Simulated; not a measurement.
# Calculated field gradients at the nuclei for ZnP2O6

The cell is a measured structure from the Crystallography Open Database (COD), ions relaxed with PBE at fixed cell.

Space group C2/c (No. 15); a = 9.7340, b = 8.8890, c = 4.9630 Å, β = 108.49°.

| site | Wyckoff | site symmetry | x | y | z |
| --- | --- | --- | --- | --- | --- |
| Zn | 4e | 2 | 0.5000 | 0.6182 | 0.7500 |
| P | 8f | 1 | 0.7120 | 0.9094 | 0.7377 |
| O7 | 8f | 1 | 0.3554 | 0.9899 | 0.5417 |
| O11 | 8f | 1 | 0.8752 | 0.9257 | 0.8393 |
| O15 | 8f | 1 | 0.6488 | 0.7554 | 0.6811 |

One atom of each set is listed; the run and its k-mesh use a cell of 18 atoms with edges of 6.59, 6.59, 4.96 Å.

Level of theory: DFT, r2SCAN, plane waves and PAW, scalar-relativistic, 500 eV cutoff, Γ-centred 4×4×5 k-points, Fermi–Dirac smearing 0.02 eV.

Conventions: |V_zz| ≥ |V_yy| ≥ |V_xx|, η = (V_xx − V_yy)/V_zz, C_Q = eQV_zz/h.

⁶⁷Zn: I = 5/2, Q = 122.0 mb; ¹⁷O: I = 5/2, Q = -25.58 mb. Q values from Pyykkö, Mol. Phys. 116, 1328 (2018).

(1) Give the quadrupolar parameters of the distinct sites.

Results:

(1) 

```csv
site,atoms,first shell,V_zz (10²¹ V/m²),η,C_Q (MHz)
Zn,2,6 O at 2.00–2.22 Å,-2.24,0.20,-6.62
P,4,4 O at 1.49–1.61 Å,-7.21,0.34,–
O7,4,"2 P at 1.61 Å, angle 134°",14.30,0.37,-8.84
O11,4,"1 P at 1.51 Å, 2 Zn at 2.05–2.22 Å",9.56,0.50,-5.91
O15,4,"1 P at 1.49 Å, 1 Zn at 2.00 Å, angle 144°",10.11,0.16,-6.25
```

At O7 V_zz runs parallel to the line that joins its two neighbours (within 2°). At O11 V_zz points along its shortest bond, to P (within 6°). At O15 V_zz points along the shorter of its two bonds, to P (within 8°).

P has no stable isotope with a ground-state quadrupole moment in the table, so no C_Q is given.

The largest force is 0.6 eV/Å, so the atoms aren't at the calculated equilibrium and relaxing them would move these values. With these PAW files V_zz is typically within 2 to 3 % of all-electron values, but misses above 10 % occur on Zn.

Time and hardware: the run behind this (18 atoms in its input) took 71 s on one thread of Arm Neoverse V2. Launch command: `dft run input.yaml --threads 1 --pin off --max-ram 3072MiB --backend cpu --events-out ev --progress --plain --runs-dir out`. The host was shared, so the time is rough. The program was a development build.
